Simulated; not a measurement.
Runs of the program on YN. The structure is cubic, space group F-43m (No. 216). Conventional cell: a = 5.296 Å, b = 5.296 Å, c = 5.296 Å, α = 90.00°, β = 90.00°, γ = 90.00°. Around Y (site symmetry -43m) lie 4 N at 2.29 Å. N (site symmetry -43m) has 4 Y at 2.29 Å as nearest neighbours. The cell comes from a database or a generator and needn't be the stable form of this composition.

```csv
task,level,cell,k mesh,smearing,gap on the mesh (eV),pressure (GPa),relaxed volume (Å³/atom)
relaxation of cell and atoms,revPBE+D4,relaxed,9 × 9 × 9,fermi-dirac 0.05 eV,2.27,0.0,17.92
single point,PBE,as given,9 × 9 × 9,gaussian 0.03 eV,2.10,-1.1,-
relaxation of cell and atoms,PBEsol+D4,relaxed,9 × 9 × 9,fermi-dirac 0.05 eV,2.13,0.0,17.62
single point,PBE,as given,9 × 9 × 9,gaussian 0.029 eV,2.10,-1.1,-
relaxation of cell and atoms,BLYP+D3(BJ),relaxed,9 × 9 × 9,fermi-dirac 0.05 eV,2.39,0.0,18.04
phonons,LDA,as given,7 × 7 × 7,fixed,2.06,-,-
relaxation of cell and atoms,revPBE+D3(BJ),relaxed,9 × 9 × 9,fermi-dirac 0.05 eV,(b),0.0,17.94
relaxation of cell and atoms,RPBE+D3(BJ),relaxed,9 × 9 × 9,fermi-dirac 0.05 eV,2.49,0.0,16.12
relaxation of cell and atoms,BLYP+D4,relaxed,9 × 9 × 9,fermi-dirac 0.05 eV,2.38,0.0,(a)
relaxation of cell and atoms,RPBE+D4,relaxed,9 × 9 × 9,fermi-dirac 0.05 eV,2.28,0.0,17.99
```

Alike in all rows: potentials or basis built-in PAW; no spin polarisation; cutoff (eV) 420.

Problem. Fill in the values left out.

Solution. (a) 18.14; (b) 2.26.

Caveats: odd divisions of the mesh miss points on the zone boundary, where band edges often lie, so the gap on the mesh can be too wide; the PAW data sets come from PBE, with cores solved anew for the run's functional, which leaves a small shift of forces and pressure (some runs); the plane-wave basis is chosen anew once the cell has moved, so the energies of steps on either side of that aren't comparable (some runs).

A k mesh can miss the band edges, and the runs leave out spin-orbit coupling on Y.

Timing: 10 timed runs behind this needed 1.1 to 13 s of wall time each (median 6.9 s), on 2 threads of Arm Neoverse V2. Among them: PBE single point (2 runs, 2 atoms), 1.1 s each; BLYP+D4 cell relaxation (2 atoms), 6.6 s; revPBE+D3(BJ) cell relaxation (2 atoms), 6.8 s; RPBE+D4 cell relaxation (2 atoms), 7.1 s; PBEsol+D4 cell relaxation (2 atoms), 7.2 s; LDA phonon run, 13 s. Launch command: `dft run input.yaml --threads 2 --pin off --max-ram 5632MiB --backend cpu --events-out ev --progress --plain --runs-dir out`. The times give a sense of scale, and aren't a controlled comparison. The hosts were shared, and the program was a development build.
